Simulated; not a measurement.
MoPd2: the effect of functional

The system is MoPd2.

```
CELL_PARAMETERS angstrom
-1.37354 1.97203 4.11381
1.37354 -1.97203 4.11381
1.37354 1.97203 -4.11381
ATOMIC_POSITIONS crystal
Pd 0.66520 0.66520 0.00000
Pd 0.33480 0.33480 0.00000
Mo 0.00000 0.00000 0.00000
```

The cell comes from a database or a generator and needn't be the stable form of this composition.

Alike in all runs:

| Quantity | Value |
| --- | --- |
| Program | unnamed code |
| Task | band structure |
| Potentials or basis | all-electron LAPW, scalar-relativistic |
| Basis error allowed | 0.002 eV/atom |
| k mesh | 12 × 12 × 12 |
| Occupations | fermi-dirac, width 0.05 eV |
| Spin | no spin polarisation |

Task: One run gave: pressure -5.3 GPa; largest force 0.02 eV/Å. Which functional did it use?
A. LDA
B. PBEsol
C. r2SCAN

Result: B.

```tsv
functional	cutoff	pressure (GPa)	largest force (eV/Å)
PBEsol	255 eV	-5.3	0.02
LDA	254 eV	-10.7	0.03
r2SCAN	255 eV	-0.8	0.02
```

Not every run made on this cell is shown here.

Wall times with 3 atoms in the input: PBEsol band structure, 3.3 min; LDA band structure, 3.3 min; r2SCAN band structure, 3.5 min. They ran on 2 threads of Intel Xeon at 2.5 GHz (Skylake/Cascade Lake). Each time covers all that its run computed. The hosts were shared, so the times are rough. The program was a development build.
